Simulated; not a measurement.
# PbS: stiffness from a series of strains

```
CELL_PARAMETERS angstrom
2.94050 -2.90000 0.00000
2.94050 2.90000 0.00000
-1.08005 0.00000 11.70929
ATOMIC_POSITIONS crystal
Pb 0.77560 0.77560 0.63638
Pb 0.22440 0.22440 0.36362
S 0.26840 0.26840 0.59860
S 0.73160 0.73160 0.40140
```

Atoms are numbered in the order listed.

The conventional cell has a = 5.881 Å, b = 5.800 Å, c = 11.759 Å, α = 90.00°, β = 95.27°, γ = 90.00°. Pb (atom 1) has 5 S at 2.75 to 2.98 Å as nearest neighbours. S (atom 3) is surrounded by 5 Pb at 2.75 to 2.98 Å.

The cell is COD entry 2106944, as deposited and not checked against the literature; nothing was relaxed.

Spin–orbit coupling is left out, though it moves levels of the heavy atoms by tenths of an eV or more.

Level of theory: DFT, PBE, all-electron LAPW, scalar-relativistic.

Settings: a Γ-centred 7×7×3 k mesh, Fermi–Dirac smearing of 0.01 eV, basis error target 0.5 meV/atom, no spin polarisation.

The strain is applied along the Cartesian axes of the cell as listed (the other components stay zero). Fractional coordinates are held (clamped ions).

σ is the change of stress from the unstrained cell, whose pressure is 0.27 GPa (positive in compression); in σ tension is positive, so slopes are stress–strain coefficients at that pressure.

Only quantities that a quadratic follows smoothly over the whole series are listed; rougher ones are left out.

| εzz | σzz (GPa) | σxx (GPa) |
| --- | --- | --- |
| -0.0300 | -1.50 | -0.37 |
| -0.0100 | -0.43 | -0.12 |
| 0.0000 | 0.00 | 0.00 |
| 0.0100 | 0.37 | 0.12 |
| 0.0200 | 0.70 | 0.24 |
| 0.0300 | 0.97 | 0.36 |

Fit the series and read off the stiffness at zero strain.

Least-squares fits y = p0 + p1 x + p2 x² to the rows give σzz (GPa): p1 = 41, p2 = -290; σxx (GPa): p1 = 12.1, p2 = -6. So C33 = 41 GPa and C13 = 12 GPa, for these axes.

One run, at εzz = -0.0200, is withheld. Predict its row.

The fits give -0.94, -0.25; the run gave -0.93, -0.24.

Time and hardware: 7 timed runs behind this (inputs of 4 atoms) took 46 s to 5.1 min of wall time each (median 71 s), on one thread of various Arm Neoverse and Intel Xeon processors. Launch command: `dft run input.yaml --threads 1 --pin off --max-ram 4096MiB --backend cpu --events-out ev --progress --plain --runs-dir out`. The hosts were shared, so the times are rough. The program was a development build.
